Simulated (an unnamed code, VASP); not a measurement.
# Cross-check of GaAs between VASP and the unnamed code, part 2 of 4

Wanted: the spread between two codes on one cell, functional and k mesh. The cell is taken from a series of runs on this material, whose earlier steps may have relaxed, scaled, displaced or heated it; both programs get it as it stands.

VASP 6.6.1 and the unnamed code.

So far: The structure; the unnamed code: single point, r2SCAN, spin-orbit coupling, pair 1.

## (3) VASP: single point, r2SCAN, spin-orbit coupling, pair 1

Level of this step: r2SCAN, spin-orbit coupling; plane waves and PAW (Ga_d, As) (VASP).

The same cell, functional, mesh and smearing now go to VASP, with its own data sets.

Lines of VASP's logs that name or quote its potential files are left out.

INCAR reads:

```
SYSTEM = GaAs
PREC = Accurate
ENCUT = 440
EDIFF = 1E-06
NELM = 200
ISMEAR = 0
SIGMA = 0.01
LREAL = .FALSE.
ALGO = Normal
METAGGA = R2SCAN
LASPH = .TRUE.
LNONCOLLINEAR = .TRUE.
MAGMOM = 0 0 0 0 0 0
NBANDS = 30
GGA_COMPAT = .FALSE.
LSORBIT = .TRUE.
LORBIT = 11
LWAVE = .FALSE.
LCHARG = .FALSE.
ISIF = 2
EFERMI = MIDGAP
LMIXTAU = .TRUE.
KPAR = 2
```

POSCAR reads:

```
GaAs
1.0
    0.0544312217      2.8302579552      2.8302579552
    2.8302579552      0.0544312217      2.8302579552
    2.8302579552      2.8302579552      0.0544312217
Ga As
1 1
Direct
    0.9986991854      0.9986991854      0.9986991854
    0.7513008146      0.7513008146      0.7513008146
```

KPOINTS reads:

```
Automatic mesh
0
Gamma
6 6 6
0 0 0
```

Potentials, in the order of the species: Ga_d and As (PBE family, release 64).

Run with:

```
> mpirun -np 2 vasp_ncl
```

Numbers of over 12 decimals in the logs are rounded to 6 here.

Log:

```text
[banner, memory and clock lines left out]
running    2 mpi-ranks, on    1 nodes
 distrk:  each k-point on    1 cores,    2 groups
 distr:  one band on    1 cores,    1 groups

 POSCAR found type information on POSCAR GaAs
 POSCAR found :  2 types and       2 ions
|                                                                             |
|               ----> ADVICE to this user running VASP <----                  |
|                                                                             |
|     You enforced a specific xc type in the INCAR file but a different       |
|     [... a line on the potential file left out ...]
|     I HOPE YOU KNOW WHAT YOU ARE DOING!                                     |
|                                                                             |

 LDA part: xc-table for (None), standard interpolation
 POSCAR, INCAR and KPOINTS ok, starting setup
 FFT: planning ... GRIDC
 FFT: planning ... GRID_SOFT
 FFT: planning ... GRID
 WAVECAR not read
 entering main loop
       N       E                     dE             d eps       ncg     rms          rms(c)
DAV:   1     0.105933217960E+03    0.10593E+03   -0.77984E+03  3626   0.160E+03
DAV:   2    -0.125803054876E+02   -0.11851E+03   -0.11185E+03  3530   0.418E+02
DAV:   3    -0.285909715362E+02   -0.16011E+02   -0.15793E+02  4004   0.112E+02
DAV:   4    -0.290954743175E+02   -0.50450E+00   -0.50359E+00  3956   0.220E+01
DAV:   5    -0.291038069825E+02   -0.83327E-02   -0.83317E-02  3848   0.278E+00    0.328E+00
DAV:   6    -0.269815679861E+02    0.21222E+01   -0.53532E-01  4374   0.153E+01    0.197E+00
DAV:   7    -0.269596202875E+02    0.21948E-01   -0.29867E-01  3646   0.666E+00    0.896E-01
DAV:   8    -0.270054355576E+02   -0.45815E-01   -0.14720E-01  3420   0.480E+00    0.388E-01
DAV:   9    -0.267916584421E+02    0.21378E+00   -0.24728E-01  3378   0.439E+00    0.305E-01
DAV:  10    -0.269242455158E+02   -0.13259E+00   -0.93090E-02  3372   0.269E+00    0.932E-02
DAV:  11    -0.270280674289E+02   -0.10382E+00   -0.54882E-02  3366   0.189E+00    0.634E-02
DAV:  12    -0.270240909142E+02    0.39765E-02   -0.19647E-03  4416   0.445E-01    0.418E-02
DAV:  13    -0.270289502452E+02   -0.48593E-02   -0.14413E-03  3540   0.375E-01    0.235E-02
DAV:  14    -0.270295654690E+02   -0.61522E-03   -0.48516E-04  3930   0.229E-01    0.982E-03
DAV:  15    -0.270296111560E+02   -0.45687E-04   -0.60573E-05  3588   0.913E-02    0.102E-02
DAV:  16    -0.270296208383E+02   -0.96823E-05   -0.32179E-06  3930   0.229E-02    0.487E-03
DAV:  17    -0.270296194721E+02    0.13662E-05   -0.10312E-06  3176   0.131E-02    0.174E-03
DAV:  18    -0.270296239447E+02   -0.44726E-05   -0.98821E-07  3206   0.107E-02    0.118E-03
DAV:  19    -0.270296239183E+02    0.26353E-07   -0.43887E-08  2214   0.248E-03
   1 F= -.27029624E+02 E0= -.27029624E+02  d E =0.000000E+00  mag=    -0.0000     0.0000     0.0000
```

OUTCAR, selected parts (step 3):

```text
ion  position               nearest neighbor table
   1  0.999  0.999  0.999-   2 2.42   2 2.42   2 2.42   2 2.45
   2  0.751  0.751  0.751-   1 2.42   1 2.42   1 2.42   1 2.45

  LATTYP: Found a trigonal (rhomboedric) cell.
 ALAT       =     4.0029592733
 COS(alpha) =     0.5191358890

 Subroutine GETGRP returns: Found  6 space group operations
 (whereof  6 operations were pure point group operations)

The static configuration has the point symmetry C_3v.

 Found     56 irreducible k-points:

   k-points           NKPTS =     56   k-points in BZ     NKDIM =     56   number of bands    NBANDS=     30

   dimension x,y,z NGX =    28 NGY =   28 NGZ =   28
   dimension x,y,z NGXF=    56 NGYF=   56 NGZF=   56

   ENCUT  =  440.0 eV  32.34 Ry    5.69 a.u.   6.85  6.85  6.85*2*pi/ulx,y,z

   NELECT =      18.0000    total number of electrons

 k-points in reciprocal lattice and weights: Automatic mesh
   0.00000000  0.00000000  0.00000000       0.005
   0.16666667  0.00000000  0.00000000       0.014
  -0.16666667  0.00000000 -0.00000000       0.014
   0.33333333  0.00000000  0.00000000       0.014
  -0.33333333 -0.00000000 -0.00000000       0.014
   0.50000000  0.00000000  0.00000000       0.014
   0.16666667  0.16666667  0.00000000       0.014
  -0.16666667 -0.16666667 -0.00000000       0.014
   0.33333333  0.16666667  0.00000000       0.028
[...]
-0.33333333  0.50000000  0.33333333       0.028
   0.50000000  0.50000000  0.50000000       0.005

 average (electrostatic) potential at core
       1 -71.0454       2 -54.6710

 E-fermi :   4.6137

 k-point     1 :       0.0000    0.0000    0.0000
  band No.  band energies     occupation
    ...
     14       3.6591      1.00000
     15       4.0022      1.00000
     16       4.0022      1.00000
     17       4.1281      1.00000
     18       4.1281      1.00000
     19       5.0993      0.00000
     20       5.0993      0.00000
     21       7.7754      0.00000
     22       7.7754      0.00000
     23       8.0520      0.00000
    ...

 k-point     2 :       0.1667    0.0000    0.0000
  band No.  band energies     occupation
    ...
     14       1.2775      1.00000
     15       3.3366      1.00000
     16       3.3485      1.00000
     17       3.6300      1.00000
     18       3.6311      1.00000
     19       5.9675      0.00000
     20       5.9709      0.00000
     21       8.3849      0.00000
     22       8.3956      0.00000
     23       8.6754      0.00000
    ...

 k-point     3 :      -0.1667    0.0000   -0.0000
  band No.  band energies     occupation
    ...
     14       1.2775      1.00000
     15       3.3366      1.00000
     16       3.3485      1.00000
     17       3.6300      1.00000
     18       3.6311      1.00000
     19       5.9675      0.00000
     20       5.9709      0.00000
     21       8.3849      0.00000
     22       8.3956      0.00000
     23       8.6754      0.00000
    ...

  Total        0.7042685      0.7042685      0.7042685     -0.3460556     -0.3460556     -0.3460556
  in kB       25.6242948     25.6242948     25.6242948    -12.5909794    -12.5909794    -12.5909794
  external PRESSURE =      25.6242948 kB  Pullay stress =       0.0000000 kB

  energy-cutoff  :      440.00
  volume of cell :       44.03
      direct lattice vectors                 reciprocal lattice vectors
     0.054431222  2.830257955  2.830257955    -0.181842107  0.178410926  0.178410926
     2.830257955  0.054431222  2.830257955     0.178410926 -0.181842107  0.178410926
     2.830257955  2.830257955  0.054431222     0.178410926  0.178410926 -0.181842107

 POSITION                                       TOTAL-FORCE (eV/Angst)
 -----------------------------------------------------------------------------------
      5.70751      5.70751      5.70751        -0.000238     -0.000238     -0.000238
      4.29364      4.29364      4.29364         0.000238      0.000238      0.000238
 -----------------------------------------------------------------------------------
    total drift:                                0.000728      0.000728      0.000728

  FREE ENERGIE OF THE ION-ELECTRON SYSTEM (eV)
  ---------------------------------------------------
  free  energy   TOTEN  =       -27.0296239183 eV

  energy  without entropy=      -27.0296239183  energy(sigma->0) =      -27.02962392

 Spin-Orbit-Coupling matrix elements
 Ion:    1  E_soc:     -0.0115365
 Ion:    2  E_soc:     -0.0225158

 total charge
# of ion       s       p       d       tot
------------------------------------------
    1        0.846   0.823  10.005  11.673
    2        1.199   1.665   0.034   2.898
--------------------------------------------------
tot          2.045   2.488  10.039  14.571

 magnetization (x)
# of ion       s       p       d       tot
------------------------------------------
    1        0.000   0.000  -0.000   0.000
    2       -0.000   0.000   0.000   0.000
--------------------------------------------------
tot         -0.000   0.000  -0.000   0.000

 magnetization (y)
# of ion       s       p       d       tot
------------------------------------------
    1        0.000   0.000   0.000   0.000
    2        0.000   0.000   0.000   0.000
--------------------------------------------------
tot          0.000   0.000   0.000   0.000

 magnetization (z)
# of ion       s       p       d       tot
------------------------------------------
    1        0.000  -0.000   0.000  -0.000
    2       -0.000   0.000  -0.000  -0.000
--------------------------------------------------
tot         -0.000  -0.000  -0.000  -0.000

[... 3 further parts left out ...]
```

The run ends at a pressure of 2.56 GPa, with forces up to 4.1e-4 eV/Å.

## (4) Differences

Known differences besides the potentials themselves: spin-orbit coupling enters by fully relativistic files in the unnamed code and inside the spheres in VASP; VASP keeps PBE cores, the unnamed code makes them for the functional; the data sets hold 28 valence electrons in the unnamed code (on its PAW fully relativistic soft_1 files) and 18 in VASP; the cutoff is 500 eV in the unnamed code and 440 eV in VASP. Total energies have different zeros and are not compared.

Both answers:

| quantity | unnamed code | VASP | difference |
| --- | --- | --- | --- |
| gap on the k mesh (eV) | 0.997 | 0.971 | +0.026 |

A gap on the mesh is an upper bound, since the band edges may lie between its points.

[end of part 2 of 4]

[Lines on the potential files, build, host, timing and source positions are cut from VASP's logs without a mark.]

[Logs are printed without paths, hosts, clocks, repeated set-up lines and the standing remarks that a program may print on its own settings, such as how far it seeks lower states.]

[Hosts, paths, dates, database ids (printed as entryN), source tags and the programs' standing remarks are cut or masked in the printed files.]

[VASP runs that did not converge can be left out without a line of their own.]
